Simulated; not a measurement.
The system is Bi2Te2Se.

```xyz
5
Lattice="2.1610 1.2476 10.5856 -2.1610 1.2476 10.5856 0.0000 -2.4953 10.5856" Properties=species:S:1:pos:R:3 pbc="T T T"
Bi    0.0000    0.0000   12.4398
Bi    0.0000    0.0000   19.3169
Te    0.0000    0.0000   24.7831
Te    0.0000    0.0000    6.9736
Se    0.0000    0.0000    0.0000
```

The cell is a database's computed one.

Base run:

* Program: an electronic-structure code
* Functional: LDA
* Potentials or basis: all-electron LAPW, scalar-relativistic
* Cutoff: 191 eV
* Density cutoff: 762 eV
* Basis error allowed: 0.002 eV/atom
* k mesh: 7 × 7 × 7
* Occupations: fermi-dirac, width 0.05 eV
* Spin: no spin polarisation

Its results: band gap on the k mesh 0.37 eV, direct; pressure -2.6 GPa; largest force 0.135 eV/Å.

Question: The run is repeated on the same cell with these changes: functional from LDA to r2SCAN. What comes out?

Answer: Band gap on the k mesh 0.73 eV, direct; pressure 0.1 GPa; largest force 0.057 eV/Å.

r2SCAN gives the wider gap, since meta-GGAs in the generalised Kohn-Sham scheme recover part of the derivative discontinuity.

Caveats: spin-orbit coupling is left out, which as a rule narrows the gap of such compounds by several tenths of an eV.

Not every run made on this cell is shown here.

Wall time of the runs with 5 atoms in the input: LDA band structure, 20 s on 4 threads of Intel Xeon Platinum 8375C (Ice Lake); r2SCAN band structure, 32 s on 4 threads of Arm Neoverse V2. The times give a sense of scale, and aren't a controlled comparison. The hosts were shared, so the times are rough. The program was a development build.
